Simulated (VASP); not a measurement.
# LiHF2 (R-3m) in VASP: further runs

Runs on LiHF2. Level: LDA. Tasks: single point.

Program: VASP 6.6.1. These are calculated values, not measurements. Logs are shortened: lines on timing, memory, paths and dates and some standing lists are left out, and cuts for length are marked.

### Step 1. Starting point

Symmetry: R-3m, No. 166, trigonal system. The conventional cell has a = 2.934 Å, b = 2.934 Å, c = 13.100 Å, α = 90.00°, β = 90.00°, γ = 120.00°. F (site symmetry 3m) has 1 H at 1.14 Å as nearest neighbours. Li (site symmetry -3m) has 6 F at 1.99 Å as nearest neighbours. H (site symmetry -3m) has 2 F at 1.14 Å as nearest neighbours.

The cell comes from a database or a generator and needn't be the stable form of this composition.

### Step 2. Single point, LDA

Input file INCAR:

```
PREC = Accurate
ENCUT = 460
EDIFF = 1E-6
ISMEAR = 0
SIGMA = 0.05
LREAL = F
LASPH = T
NELM = 100
ALGO = Normal
ISIF = 2
LWAVE = F
LCHARG = F
GGA = CA
ADDGRID = F
```

Input file KPOINTS:

```
Automatic mesh
0
Gamma
  6 6 6
```

Input file POSCAR:

```
LiHF2
1.0
    1.4669835874      0.8469633691      4.3666887241
   -1.4669835874      0.8469633691      4.3666887241
    0.0000000000     -1.6939267382      4.3666887241
F Li H
2 1 1
Direct
    0.6309130000      0.5507340000      0.5933800000
    0.3690190000      0.4288260000      0.4229410000
    0.0096570000      0.0239630000     -0.0406720000
    0.4903450000      0.5022740000      0.5150190000
```

Potentials or basis: VASP PAW LDA potentials, release 64 (F, Li_sv, H).

Run with:

```
$ cat potpaw_LDA.64/F/POTCAR potpaw_LDA.64/Li_sv/POTCAR potpaw_LDA.64/H/POTCAR > POTCAR
$ mpirun -np 1 vasp_std > vasp.out
```

OUTCAR:

```text
PREC = Accurate
   ENCUT = 460
   EDIFF = 1E-6
   ISMEAR = 0
   LREAL = F
   LASPH = T
   NELM = 100
   ISIF = 2
   GGA = CA

 Found    112 irreducible k-points:

 Following reciprocal coordinates:
            Coordinates               Weight
  0.000000  0.000000  0.000000      1.000000
  0.166667 -0.000000  0.000000      2.000000
 -0.000000  0.166667  0.000000      2.000000
  0.000000  0.000000  0.166667      2.000000
  0.333333 -0.000000  0.000000      2.000000
 -0.000000  0.333333  0.000000      2.000000
   k-points           NKPTS =    112   k-points in BZ     NKDIM =    112   number of bands    NBANDS=     13
   number of dos      NEDOS =    301   number of ions     NIONS =      4
   total plane-waves  NPLWV =  46656
   dimension x,y,z NGX =    36 NGY =   36 NGZ =   36
   dimension x,y,z NGXF=    72 NGYF=   72 NGZF=   72
   ions per type =               2   1   1
   NGX,Y,Z   is equivalent  to a cutoff of  12.78, 12.78, 12.78 a.u.
   NGXF,Y,Z  is equivalent  to a cutoff of  25.56, 25.56, 25.56 a.u.
 SYSTEM =  unknown system
   PREC   = accura    normal or accurate (medium, high low for compatibility)
   ISTART =      0    job   : 0-new  1-cont  2-samecut
   ICHARG =      2    charge: 1-file 2-atom 10-const
   ISPIN  =      1    spin polarized calculation?
   LNONCOLLINEAR =      F non collinear calculations
   LSORBIT =      F    spin-orbit coupling
   LASPH  =      T    aspherical Exc in radial PAW
   ENCUT  =  460.0 eV  33.81 Ry    5.81 a.u.   8.19  8.19  8.19*2*pi/ulx,y,z
   NELM   =    100;   NELMIN=  2; NELMDL= -5     # of ELM steps
   EDIFF  = 0.1E-05   stopping-criterion for ELM
   LREAL  =      F    real-space projection
   EDIFFG = 0.1E-04   stopping-criterion for IOM
   NSW    =      0    number of steps for IOM
   IBRION =     -1    ionic relax: 0-MD 1-quasi-New 2-CG
   NFREE  =      0    steps in history (QN), initial steepest desc. (CG)
   ISIF   =      2    stress and relaxation
   ISYM   =      2    0-nonsym 1-usesym 2-fastsym
   POTIM  = 0.5000    time-step for ionic-motion
   TEBEG  =    0.0;   TEEND  =   0.0 temperature during run
   PSTRESS=    0.0 pullay stress
   NELECT =      18.0000    total number of electrons
   NUPDOWN=      -1.0000    fix difference up-down
   EMIN   =  10.00;   EMAX   =-10.00  energy-range for DOS
   EFERMI =   0.00;   METHOD = LEGACY
   ISMEAR =     0;   SIGMA  =   0.05  broadening in eV -4-tet -1-fermi 0-gaus
   EFERMI_NEDOS =   21; number of points for ismear=-14 and -15
   IALGO  =     38    algorithm
   IMIX   =      4    mixing-type and parameters
     AMIX     =   0.40;   BMIX     =  1.00
     AMIX_MAG =   1.60;   BMIX_MAG =  1.00
  volume/ion in A,a.u.               =       8.14        54.92
  Fermi-wavevector in a.u.,A,eV,Ry     =   1.343697  2.539218 24.565598  1.805520
  Thomas-Fermi vector in A             =   2.471750
   LORBIT       =      0    0 simple, 1 ext, 2 COOP (PROOUT), +10 PAW based schemes
   GGA     = CA    functional components
   LHFCALC =     F    Hartree Fock is set to
   AEXX    =    0.0000 exact exchange contribution
   IVDW    =     0    specifies the selected vdW correction
   LEPSILON=     F    determine dielectric tensor
   LRPA    =     F    only Hartree local field effects (RPA)
 non-spin polarized calculation
 Gauss-broadening in eV      SIGMA  =   0.05
  energy-cutoff  :      460.00
  volume of cell :       32.55
 maximum number of plane-waves:       736
 NGX is ok and might be reduce to    36
   NGX = 17   NGY = 17   NGZ = 17

 number of electron      18.0000000 magnetization

 Free energy of the ion-electron system (eV)
  ---------------------------------------------------
  ext. energy  EPLUGINS =         0.00000000
  ---------------------------------------------------
  free energy    TOTEN  =       -19.62481873 eV

  energy without entropy =      -19.62481873  energy(sigma->0) =      -19.62481873

 E-fermi :  -2.4621     XC(G=0):  -9.9907

 val. band max:       -2.7005442466   @ k =   0.5000   0.5000   0.5000
 cond. band min:       4.6734908652   @ k =   0.0000   0.0000   0.0000
 fundamental gap:      7.3740351118
 Fermi energy:        -2.4621260740

 k-point     1 :       0.0000    0.0000    0.0000
  band No.  band energies     occupation
      1     -42.0321      2.00000
      2     -23.4610      2.00000
      3     -22.0086      2.00000
      4      -8.3803      2.00000
      5      -3.6305      2.00000
      6      -3.4477      2.00000
      7      -3.1987      2.00000
      8      -2.9930      2.00000
      9      -2.8286      2.00000
     10       4.6735      0.00000
     11       9.8219      0.00000
     12      13.0639      0.00000
     13      15.7148      0.00000

 k-point     2 :       0.1667   -0.0000    0.0000
  band No.  band energies     occupation
      1     -42.0223      2.00000
      2     -23.3674      2.00000
      3     -21.9823      2.00000
      4      -8.1913      2.00000
      5      -4.1458      2.00000
      6      -3.6809      2.00000
      7      -3.4751      2.00000
      8      -3.1121      2.00000
      9      -3.0367      2.00000
     10       5.4308      0.00000
     11      10.6580      0.00000
     12      13.1840      0.00000
     13      14.4206      0.00000

 k-point     3 :      -0.0000    0.1667    0.0000
  band No.  band energies     occupation
      1     -42.0213      2.00000
      2     -23.3869      2.00000
      3     -21.9634      2.00000
      4      -8.2780      2.00000
      5      -4.1930      2.00000
      6      -3.5914      2.00000
      7      -3.4351      2.00000
      8      -3.1248      2.00000
      9      -2.9511      2.00000
     10       5.3834      0.00000
     11      10.7328      0.00000
     12      13.2275      0.00000
     13      14.5362      0.00000

 k-point     4 :       0.0000    0.0000    0.1667
  band No.  band energies     occupation
      1     -42.0217      2.00000
      2     -23.3789      2.00000
      3     -21.9704      2.00000
      4      -8.2521      2.00000
      5      -4.1398      2.00000
      6      -3.7062      2.00000
      7      -3.4461      2.00000
      8      -3.1371      2.00000
      9      -2.9102      2.00000
     10       5.3991      0.00000
     11      10.7116      0.00000
     12      13.1747      0.00000
     13      14.4398      0.00000

 k-point     5 :       0.3333   -0.0000    0.0000
  band No.  band energies     occupation
      1     -42.0027      2.00000
      2     -23.1695      2.00000
      3     -21.9400      2.00000
      4      -7.7908      2.00000
      5      -5.1187      2.00000
      6      -4.2298      2.00000
      7      -3.8967      2.00000
      8      -3.4272      2.00000
      9      -3.2159      2.00000
     10       6.9879      0.00000
     11      11.5471      0.00000
     12      12.6429      0.00000
     13      13.3940      0.00000

 k-point     6 :      -0.0000    0.3333    0.0000
  band No.  band energies     occupation
      1     -41.9997      2.00000
      2     -23.2364      2.00000
      3     -21.8756      2.00000
      4      -8.1010      2.00000
      5      -5.1436      2.00000
      6      -4.0593      2.00000
      7      -3.8032      2.00000
      8      -3.2720      2.00000
      9      -3.1066      2.00000
     10       6.8348      0.00000
     11      11.7768      0.00000
     12      12.7224      0.00000
     13      13.6278      0.00000

 [... further k-points ...]
[... 5 lines left out ...]
  --------------------------------------------------------------------------------------
  -------------------------------------------------------------------------------------
  Total       -0.4649437     -0.4645803     -3.4310322     -0.1051995      0.0603001      0.2805890
  in kB      -22.8832449    -22.8653603   -168.8659189     -5.1776304      2.9678027     13.8098159
  external PRESSURE =     -71.5381747 kB  Pullay stress =       0.0000000 kB

 VOLUME and BASIS-vectors are now :
 -----------------------------------------------------------------------------
  energy-cutoff  :      460.00
  volume of cell :       32.55
      direct lattice vectors                 reciprocal lattice vectors
     1.466983587  0.846963369  4.366688724     0.340835442  0.196781434  0.076335492
    -1.466983587  0.846963369  4.366688724    -0.340835442  0.196781434  0.076335492
     0.000000000 -1.693926738  4.366688724     0.000000000 -0.393562869  0.076335492

 POSITION                                       TOTAL-FORCE (eV/Angst)
 -----------------------------------------------------------------------------------
      0.11762     -0.00433      7.75099        -0.661957      0.118150     -1.927145
     -0.08774     -0.04069      5.33079         0.189775      0.251333      1.858402
     -0.02099     -1.59656      4.33589         0.281027     -0.418016      0.319917
     -0.01750     -0.03169      6.58339         0.191156      0.048532     -0.251174
 -----------------------------------------------------------------------------------
    total drift:                                0.000160     -0.000053     -0.001341

  FREE ENERGIE OF THE ION-ELECTRON SYSTEM (eV)
  ---------------------------------------------------
  free  energy   TOTEN  =       -19.6248187291 eV

  energy  without entropy=      -19.6248187291  energy(sigma->0) =      -19.62481873
```

Wall time 44 s (1 thread of Intel Xeon Platinum 8559C (Emerald Rapids), shared host); peak memory 0.18 GiB.

The run converged, but a check on its numbers failed (symmetry, net force, bounds or a known fault of this set-up), so they aren't taken as properties of the crystal.

Caveat: the cutoff lies under the usual one of these potentials, so the numbers hold a large basis-set error.

### Step 3. Single point, LDA

INCAR, as its differences from that of step 2:

```diff
@@ -1,3 +1,3 @@
 PREC = Accurate
-ENCUT = 460
+ENCUT = 520
 EDIFF = 1E-6
```

KPOINTS is that of step 2.

Input file POSCAR:

```
LiHF2
1.0
    1.4669835874      0.8469633691      4.3666887241
   -1.4669835874      0.8469633691      4.3666887241
    0.0000000000     -1.6939267382      4.3666887241
F Li H
2 1 1
Direct
    0.5866981200      0.5866981200      0.5866981200
    0.4133018800      0.4133018800      0.4133018800
    0.0000000000      0.0000000000      0.0000000000
    0.5000000000      0.5000000000      0.5000000000
```

Potentials or basis: VASP PAW LDA potentials, release 64 (F, Li_sv, H).

Run with:

```
$ cat potpaw_LDA.64/F/POTCAR potpaw_LDA.64/Li_sv/POTCAR potpaw_LDA.64/H/POTCAR > POTCAR
$ mpirun -np 1 vasp_std > vasp.out
```

Run time: 19 s. Hardware: 1 thread of Intel Xeon Platinum 8559C (Emerald Rapids), shared host; peak memory 0.16 GiB.

The run converged, but some of its settings lie outside the range that counts as converged, so its numbers aren't taken as properties of the crystal.

Results:

| Property | Result |
| --- | --- |
| Free energy | -19.8095 eV |
| Largest force | 0.285 eV/Å |
| Band gap on the k mesh | 8.05 eV, indirect (least direct gap 8.25 eV) |

Caveat: the cutoff is under 1.25 times the usual one of these potentials, so pressure, stress and relaxed cells hold a basis-set (Pulay) error.

### Step 4. Single point, LDA

INCAR is that of step 3.

KPOINTS is that of step 3.

Input file POSCAR:

```
LiHF2
1.0
    1.4669835874      0.8469633691      4.3666887241
   -1.4669835874      0.8469633691      4.3666887241
    0.0000000000     -1.6939267382      4.3666887241
F Li H
2 1 1
Direct
    0.6309130000      0.5507340000      0.5933800000
    0.3690190000      0.4288260000      0.4229410000
    0.0096570000      0.0239630000     -0.0406720000
    0.4903450000      0.5022740000      0.5150190000
```

Potentials or basis: VASP PAW LDA potentials, release 64 (F, Li_sv, H).

Run with:

```
$ cat potpaw_LDA.64/F/POTCAR potpaw_LDA.64/Li_sv/POTCAR potpaw_LDA.64/H/POTCAR > POTCAR
$ mpirun -np 1 vasp_std > vasp.out
```

OUTCAR:

```text
PREC = Accurate
   ENCUT = 520
   EDIFF = 1E-6
   ISMEAR = 0
   LREAL = F
   LASPH = T
   NELM = 100
   ISIF = 2
   GGA = CA

 Found    112 irreducible k-points:

 Following reciprocal coordinates:
            Coordinates               Weight
  0.000000  0.000000  0.000000      1.000000
  0.166667 -0.000000  0.000000      2.000000
 -0.000000  0.166667  0.000000      2.000000
  0.000000  0.000000  0.166667      2.000000
  0.333333 -0.000000  0.000000      2.000000
 -0.000000  0.333333  0.000000      2.000000
[... 168 lines left out ...]
     13      13.6029      0.00000

 [... further k-points ...]
[... 5 lines left out ...]
  --------------------------------------------------------------------------------------
  -------------------------------------------------------------------------------------
  Total       -0.0135063     -0.0173009     -3.0523037     -0.0986378      0.0581120      0.2698114
  in kB       -0.6647442     -0.8515034   -150.2259503     -4.8546816      2.8601143     13.2793696
  external PRESSURE =     -50.5807327 kB  Pullay stress =       0.0000000 kB

 VOLUME and BASIS-vectors are now :
 -----------------------------------------------------------------------------
  energy-cutoff  :      520.00
  volume of cell :       32.55
      direct lattice vectors                 reciprocal lattice vectors
     1.466983587  0.846963369  4.366688724     0.340835442  0.196781434  0.076335492
    -1.466983587  0.846963369  4.366688724    -0.340835442  0.196781434  0.076335492
     0.000000000 -1.693926738  4.366688724     0.000000000 -0.393562869  0.076335492

 POSITION                                       TOTAL-FORCE (eV/Angst)
 -----------------------------------------------------------------------------------
      0.11762     -0.00433      7.75099        -0.656543      0.116210     -1.927432
     -0.08774     -0.04069      5.33079         0.188218      0.247657      1.856203
     -0.02099     -1.59656      4.33589         0.276583     -0.412046      0.318977
     -0.01750     -0.03169      6.58339         0.191742      0.048179     -0.247748
 -----------------------------------------------------------------------------------
    total drift:                                0.000163     -0.000060     -0.001380

  FREE ENERGIE OF THE ION-ELECTRON SYSTEM (eV)
  ---------------------------------------------------
  free  energy   TOTEN  =       -19.6115120476 eV

  energy  without entropy=      -19.6115120476  energy(sigma->0) =      -19.61151205
```

OSZICAR:

```text
N       E                     dE             d eps       ncg     rms          rms(c)
DAV:   1     0.938804695681E+02    0.93880E+02   -0.98935E+03  2912   0.137E+03
DAV:   2    -0.160201889571E+02   -0.10990E+03   -0.10581E+03  3358   0.298E+02
DAV:   3    -0.207375351224E+02   -0.47173E+01   -0.46993E+01  4196   0.620E+01
DAV:   4    -0.209303151454E+02   -0.19278E+00   -0.19273E+00  3804   0.123E+01
DAV:   5    -0.209361467199E+02   -0.58316E-02   -0.58313E-02  4192   0.157E+00    0.627E+00
DAV:   6    -0.197179142337E+02    0.12182E+01   -0.29916E+00  3757   0.175E+01    0.210E+00
DAV:   7    -0.196417503374E+02    0.76164E-01   -0.11370E-01  3883   0.371E+00    0.127E+00
DAV:   8    -0.196115657485E+02    0.30185E-01   -0.82640E-02  3817   0.334E+00    0.210E-01
DAV:   9    -0.196115057824E+02    0.59966E-04   -0.79786E-03  3192   0.917E-01    0.105E-01
DAV:  10    -0.196115052868E+02    0.49557E-06   -0.36239E-04  3865   0.228E-01    0.308E-02
DAV:  11    -0.196115091291E+02   -0.38423E-05   -0.56789E-05  3338   0.759E-02    0.137E-02
DAV:  12    -0.196115119763E+02   -0.28472E-05   -0.85886E-06  4544   0.240E-02    0.205E-03
DAV:  13    -0.196115120476E+02   -0.71301E-07   -0.49812E-07  2175   0.736E-03
   1 F= -.19611512E+02 E0= -.19611512E+02  d E =-.217756E-13
```

stdout:

```text
POSCAR found type information on POSCAR F LiH
 POSCAR found :  3 types and       4 ions
 scaLAPACK will be used
 LDA part: xc-table for (Slater(with rela. corr.)+CA(PZ))
 , standard interpolation
 POSCAR, INCAR and KPOINTS ok, starting setup
 FFT: planning ... GRIDC
 FFT: planning ... GRID_SOFT
 FFT: planning ... GRID
 WAVECAR not read
 entering main loop
```

Run time: 32 s. Hardware: 1 thread of Intel Xeon Platinum 8559C (Emerald Rapids), shared host; peak memory 0.19 GiB.

The run converged, but some of its settings lie outside the range that counts as converged, so its numbers aren't taken as properties of the crystal.

Results:

```yaml
Free_energy: -19.6115 eV
Largest_force: 2.039 eV/Å
Band_gap_on_the_k_mesh: 7.36 eV, indirect (least direct gap 7.49 eV)
```

Caveat: the cutoff is under 1.25 times the usual one of these potentials, so pressure, stress and relaxed cells hold a basis-set (Pulay) error.
